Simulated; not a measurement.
Runs of the program on CuCl. It takes space group P6_3mc (No. 186, hexagonal). Conventional cell: a = 3.910 Å, b = 3.910 Å, c = 6.420 Å, α = 90.00°, β = 90.00°, γ = 120.00°. Cu (site symmetry 3m) has 4 Cl at 2.38 to 2.47 Å as nearest neighbours. Around Cl (site symmetry 3m) lie 4 Cu at 2.38 to 2.47 Å.

```csv
screening (1/Å),gap on the mesh (eV),pressure (GPa),largest force (eV/Å)
0.4,(a),-1.7,0.07
0.3,2.06,-1.8,0.07
0.6,1.49,-1.7,0.07
0.1,2.66,(b),0.07
0.2,2.33,-1.8,0.07
```

Alike in all rows: task single point; level HSE06 form with a typed share of exact exchange; potentials or basis built-in PAW; no spin polarisation; cell as given; k mesh 4 × 4 × 2; cutoff (eV) 420; smearing fermi-dirac 0.05 eV; the mesh is coarse, so values aren't converged.

Task: Estimate the missing entries.

Result: (a) 1.84; (b) -1.9.

Caveats: all runs use coarse meshes; the PAW data sets come from PBE, with cores solved anew for the run's functional, which leaves a small shift of forces and pressure; the thresholds are loose for stress.

Timing: 5 timed runs behind this (inputs of 4 atoms) needed 9.5 to 16 s of wall time each (median 16 s), on 2 threads of Arm Neoverse V2 or Intel Xeon 6975P-C (Granite Rapids). The hosts were shared, and the program was a development build.
